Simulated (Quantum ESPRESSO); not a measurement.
Input of a Quantum ESPRESSO 7.5 run:

File run.py:

```python
import numpy as np
from ase.calculators.espresso import Espresso, EspressoProfile
from ase.io import read

atoms = read('CdTe.xyz')

input_data = {
    'control': {'calculation': 'scf', 'prefix': 'pwscf', 'outdir': './tmp', 'tprnfor': True, 'tstress': True, 'disk_io': 'nowf'},
    'system': {'ecutwfc': 60.0, 'ecutrho': 480.0, 'nbnd': 15, 'input_dft': 'sla+pw+revx+pbc+vv10', 'occupations': 'fixed'},
    'electrons': {'conv_thr': 4e-10, 'electron_maxstep': 120, 'mixing_beta': 0.5},
}
pseudopotentials = {'Te': 'Te_pbe_v1.uspp.F.UPF', 'Cd': 'Cd.pbe-dn-rrkjus_psl.0.3.1.UPF'}
profile = EspressoProfile(command='pw.x', pseudo_dir='pseudo')
dft = Espresso(profile=profile, input_data=input_data, pseudopotentials=pseudopotentials, kpts=(6, 6, 6), koffset=(0, 0, 0))
atoms.calc = dft

from ase.eos import EquationOfState
from ase.units import GPa
cell, v, e = atoms.cell.copy(), [], []
for x in [0.94, 0.96, 0.98, 1.0, 1.02, 1.04, 1.06]:
    atoms.set_cell(cell * x ** (1 / 3), scale_atoms=True)
    v.append(atoms.get_volume() / len(atoms))
    e.append(atoms.get_potential_energy() / len(atoms))
    print(f'V {v[-1]:.6f} A^3/atom  E {e[-1]:.8f} eV/atom')
v0, e0, b0 = EquationOfState(v, e, eos='birchmurnaghan').fit()
print(f'V0 {v0:.5f} A^3/atom  E0 {e0:.6f} eV/atom  B0 {b0 / GPa:.2f} GPa')
```

File CdTe.xyz:

```xyz
2
Lattice="0.0000000000 3.2050000000 3.2050000000 3.2050000000 0.0000000000 3.2050000000 3.2050000000 3.2050000000 0.0000000000" Properties=species:S:1:pos:R:3 pbc="T T T"
Te     4.8075000000      4.8075000000      4.8075000000
Cd     0.0000000000      0.0000000000      0.0000000000
```

Potentials or basis: SSSP 1.3 efficiency PBE.

The run is started by

```sh
$ OMP_NUM_THREADS=1 python run.py
```

(1) Predict the bulk modulus.

(2) Predict the equilibrium volume.

## Answers

(1) 37 GPa (rough).

(2) 35.76 Å³/atom (rough: see the caveat).

Caveat: the potentials were made for another functional, which shifts forces and pressure; rVV10's parameter b was fitted to another functional; the minimum lies near or beyond the end of the volumes run.

Time and hardware: the Quantum ESPRESSO run behind this (2 atoms in its input) took 3.7 min of wall time on one thread of Arm Neoverse V2. The host was shared with other jobs.
